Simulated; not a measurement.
# CaIrO3, relaxation

Launch command:

```bash
dft run input.yaml --threads 2 --pin off --max-ram 3584MiB --backend cpu --events-out ev --progress --plain --runs-dir out
```

The input file (plane waves):

```yaml
crystal:
  lattice:
    - [1.56343777, 4.92586895, 0.0]
    - [1.56343777, -4.92586895, 0.0]
    - [0.0, 0.0, -7.27746491]
  atoms:
    - { symbol: Ca, position: [0.25028, 0.74972, 0.013] }
    - { symbol: Ca, position: [0.74972, 0.25028, 0.513] }
    - { symbol: Ir, position: [0.0002, 0.9998, 0.761] }
    - { symbol: Ir, position: [0.9998, 0.0002, 0.261] }
    - { symbol: O, position: [0.92547, 0.07453, 0.00793] }
    - { symbol: O, position: [0.07453, 0.92547, 0.50793] }
    - { symbol: O, position: [0.62873, 0.37127, 0.80835] }
    - { symbol: O, position: [0.37127, 0.62873, 0.30835] }
    - { symbol: O, position: [0.62505, 0.37495, 0.20729] }
    - { symbol: O, position: [0.37495, 0.62505, 0.70729] }
  symmetry: { tolerance: 0.0003 }
kpoints:
  mp_grid: { grid: [6, 6, 3], shift: [0, 0, 0] }
magnetization:
  spin_polarized: false
scf:
  occupations: { method: fermi_dirac }
  lower_state_search: "off"
hamiltonian:
  pseudopotentials: { kind: paw }
  xc: r2scan
basis:
  ecutwfc: 500
  fft_grid_basis: typed
relax:
  max_steps: 60
output:
  forces: true
  stress: true
  eigenvalues: true
  populations: true
  elf: true
  write_potential: true
  volumetric_format: npy
  dos:
    e_range: [-12, 8]
    de: 0.05
    projected: { site_lists: { Ca: [Ca], Ir: [Ir], O: [O] } }
  bader: false
checkpoint:
  read: saved_state
```

Origin of the cell: a database entry, scaled a little.

The smearing width isn't typed, so it takes its default of 0.1 eV.

The saved state is a converged single point of the same cell.

Steps:

```tsv
step	ΔF (meV/atom)	max force component (eV/Å)	SCF iterations	step was
1	0.0	0.601	7	accepted
2	-2.0	0.253	6	accepted
3	-2.6	0.022	6	accepted
4	-2.6	0.009	7	accepted
```

The starting structure.

Space group Cmc2_1 (No. 36); the run's cell has a = 5.168 Å, b = 5.168 Å, c = 7.277 Å, α = 90.00°, β = 90.00°, γ = 144.78°. Shortest distances: Ir–O 1.94 Å, Ca–O 2.33 Å, O–O 2.61 Å, Ca–Ir 3.06 Å, Ca–Ca 3.13 Å, Ir–Ir 3.13 Å.

The relaxed structure.

Space group Cmcm (No. 63); the run's cell has a = 5.168 Å, b = 5.168 Å, c = 7.277 Å, α = 90.00°, β = 90.00°, γ = 144.78°. Shortest distances: Ir–O 1.97 Å, Ca–O 2.33 Å, O–O 2.60 Å, Ca–Ir 3.05 Å, Ir–Ir 3.13 Å, Ca–Ca 3.13 Å.

```yaml
crystal:
  lattice:
    - [1.56344, 4.92587, 0.00000]
    - [1.56344, -4.92587, 0.00000]
    - [0.00000, 0.00000, -7.27746]
  atoms:
    - { symbol: Ca, position: [0.24834, 0.75166, 0.00948] }
    - { symbol: Ca, position: [0.75166, 0.24834, 0.50948] }
    - { symbol: Ir, position: [0.00004, 0.99996, 0.75953] }
    - { symbol: Ir, position: [0.99996, 0.00004, 0.25953] }
    - { symbol: O, position: [0.92404, 0.07596, 0.00951] }
    - { symbol: O, position: [0.07596, 0.92404, 0.50951] }
    - { symbol: O, position: [0.62682, 0.37318, 0.80975] }
    - { symbol: O, position: [0.37318, 0.62682, 0.30975] }
    - { symbol: O, position: [0.62679, 0.37321, 0.20930] }
    - { symbol: O, position: [0.37321, 0.62679, 0.70930] }
```

```yaml
Free_energy_lowered_by: 2.6 meV/atom
Final_pressure: 1.47 GPa
Relaxation_steps_listed: 4
```

Caveats: no moments, though an odd count or open d shells may carry them; no spin-orbit coupling, though heavy elements are present; the SCF threshold is looser than advised for a stress; the k mesh is coarse if the cell is a metal; the relaxation held the start's symmetry, so the end may be a saddle point.

The run took 96 s of wall time on 2 CPU thread(s) of a shared host, from a saved density.
